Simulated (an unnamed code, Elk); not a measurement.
**Field gradients at the nuclei of Cs₂O**

```yaml
crystal:
  lattice:
    - [2.12800, 1.22860, 6.33000]
    - [-2.12800, 1.22860, 6.33000]
    - [0.00000, -2.45720, 6.33000]
  atoms:
    - { symbol: Cs, position: [0.25600, 0.25600, 0.25600] }
    - { symbol: Cs, position: [0.74400, 0.74400, 0.74400] }
    - { symbol: O, position: [0.00000, 0.00000, 0.00000] }
```

Atom numbers follow the list: Cs1, Cs2, O3.

The cell is COD entry 9009127, as deposited and not checked against the literature; nothing was relaxed.

Levels of theory: DFT, PBE, all-electron PAW with datasets made for the crystal, scalar-relativistic (unnamed code); DFT, PBE, all-electron APW+lo, Dirac cores, scalar-relativistic bands (Elk 11.2.3 with local patches); DFT, PBE, PAW with the unnamed code's default frozen-core files, scalar-relativistic (unnamed code).

For the crystal-made all-electron datasets (AE datasets): a Γ-centred 8×8×8 k mesh, Fermi–Dirac smearing of 0.03 eV, cutoff 220 eV (chosen by the program for this cell), no spin polarisation. Elk uses a Γ-centred 8×8×8 k mesh, Fermi–Dirac smearing of 0.0136 eV, R·Kmax = 8 on the mean sphere radius, lmax = 10; Elk's stock basis has no local orbital for empty d or f shells, so empty levels can lie too high; the unnamed code's LAPW agrees with Elk's plain run of this crystal within 0.15 eV in the gap (where the two part, Elk's levels and gaps are left out). PAW takes a cutoff of 420 eV at this cell. The unnamed-code runs share mesh, smearing and spin set-up.

No spin–orbit coupling: at heavy atoms the gradients can be off by tens of per cent for that reason.

Vzz is the principal value of largest size of the traceless field-gradient tensor, in 10²¹ V/m², and η = (Vxx − Vyy)/Vzz with |Vzz| ≥ |Vyy| ≥ |Vxx|.

| site | site symmetry | Vzz (η), AE datasets | Vzz (η), Elk | Vzz (η), PAW |
| --- | --- | --- | --- | --- |
| Cs1 | 3m | 7.15 (η = 0.00) | 6.94 (η = 0.00) | 7.12 (η = 0.00) |
| O3 | -3m | 0.28 (η = 0.00) | 0.29 (η = 0.00) | 0.28 (η = 0.00) |

The Cartesian tensor at Cs1 from AE datasets, in 10²¹ V/m²:

```
-3.57  0.00  0.00
 0.00 -3.57  0.00
 0.00  0.00  7.15
```

Wall times with 3 atoms in the input: unnamed code (3 runs), 41 to 71 s each. They ran on one thread (processor not recorded). The unnamed code was a development build.
